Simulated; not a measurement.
Write the native input for the program that does the following.

| Item | Value |
| --- | --- |
| Task | phonons |
| Functional | PBEsol |
| Potentials or basis | built-in PAW |
| Cutoff | 420 eV (not typed: the program's choice for these potentials) |
| k mesh | 10 × 10 × 10 |
| Occupations | fermi-dirac, width 0.05 eV |
| Spin | collinear spin, ferromagnetic start |
| Starting moments | [0.6, 4.0] μB |
| q mesh | 2 × 2 × 2 |
| Path | [["G", "L", "B1"], ["B", "Z", "G", "X"], ["Q", "F", "P1", "Z"], ["L", "P"]] |
| Points for each segment of the path | 8 |

The system is MnIr.

```
Ir Mn
1.0
     1.32460    0.76476    4.23986
    -1.32460    0.76476    4.23986
     0.00000   -1.52951    4.23986
Ir Mn
1 1
Direct
  0.00000 0.00000 0.00000
  0.50000 0.50000 0.50000
```

The cell comes from a database or a generator and needn't be the stable form of this composition.

One way to write it, as run:

input.yaml

```yaml
crystal:
  lattice:
    - [1.3245967099, 0.764756267, 4.2398614195]
    - [-1.3245967099, 0.764756267, 4.2398614195]
    - [0.0, -1.5295125341, 4.2398614195]
  atoms:
    - { symbol: Ir, position: [0.0, 0.0, 0.0], spin: 0.6 }
    - { symbol: Mn, position: [0.5, 0.5, 0.5], spin: 4.0 }
hamiltonian:
  xc: pbesol
  pseudopotentials: { kind: paw }
magnetization:
  spin_polarized: true
kpoints:
  mp_grid: { grid: [10, 10, 10] }
scf:
  occupations: { method: fermi_dirac, width: 0.05 }
phonons:
  method: dfpt
  qmesh: [2, 2, 2]
  temperatures: { t_max: 1000, t_step: 100 }
  qpath:
    path:
      - [[0.0, 0.0, 0.0], [0.5, 0.0, 0.0], [0.5, 0.1883562649, -0.1883562649]]
      - [[0.8116437351, 0.5, 0.1883562649], [0.5, 0.5, 0.5], [0.0, 0.0, 0.0], [0.3441781324, 0.0, -0.3441781324]]
      - [[0.6558218676, 0.3441781324, 0.0], [0.5, 0.5, 0.0], [0.6558218676, 0.6558218676, 0.1883562649], [0.5, 0.5, 0.5]]
      - [[0.5, 0.0, 0.0], [0.8116437351, 0.3441781324, 0.3441781324]]
    npoints: 8
```

Potentials or basis: built-in PAW.

Command:

```console
$ dft run input.yaml --threads 2 --pin off --max-ram 5632MiB --backend cpu --events-out ev --progress --plain --runs-dir out
```

Results of the run:

- Band gap on the k mesh: none (metal or under the smearing width)
- Net moment: 1.28 μB per cell
- Absolute moment: 1.40 μB per cell
- Site moments: Ir -0.03; Mn +1.28 μB
- Highest phonon frequency: 308 cm⁻¹

Caveat: the q mesh is small, so phonon branches between its points and thermal values are rough.

Wall time 20 min on 2 threads of AMD EPYC 7571, on a shared host, peak memory 1.8 GiB.
